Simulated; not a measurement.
TiGeSb:

```
Sb Ge Ti
1.0
     3.70220    0.00000    0.00000
     0.00000    3.70220    0.00000
     0.00000    0.00000    8.21370
Sb Ge Ti
2 2 2
Cartesian
  0.0000 1.8511 3.1577
  1.8511 0.0000 5.0560
  1.8511 1.8511 0.0000
  0.0000 0.0000 0.0000
  0.0000 1.8511 6.1705
  1.8511 0.0000 2.0432
```

Base run:

```yaml
Program: an electronic-structure code
Functional: RPBE
Potentials_or_basis: built-in PAW
Cutoff: "420 eV (not typed: the program's choice for these potentials)"
k_mesh: 7 × 7 × 4
Occupations: gaussian, width 0.05 eV
Spin: no spin polarisation
```

Its results: band gap on the k mesh none (metal or under the smearing width); pressure 4.3 GPa; largest force 0.099 eV/Å.

Q: The run is repeated on the same cell with these changes: occupations from gaussian, width 0.05 eV to gaussian, width 0.01 eV; dispersion from none to D3(BJ). What comes out?

A: Band gap on the k mesh none (metal or under the smearing width); pressure -26.2 GPa; largest force 0.326 eV/Å.

Caveats: the PAW data sets come from PBE, with cores solved anew for the run's functional, which leaves a small shift of forces and pressure; so large a pressure means that the cell lies far from this level's equilibrium, or that cutoff or potentials fall short (some runs); spin-orbit coupling is left out, which moves the levels of the heavy elements (some runs); pairwise dispersion overbinds metals, which lowers pressure and volume (some runs).

Wall times with 6 atoms in the input: RPBE single point, 4.3 s; RPBE+D3(BJ) band structure, 19 s. They ran on 2 threads of Arm Neoverse V2. Launch command: `dft run input.yaml --threads 2 --pin off --max-ram 5632MiB --backend cpu --events-out ev --progress --plain --runs-dir out`. This isn't a like-for-like benchmark. The hosts were shared, and the program was a development build.
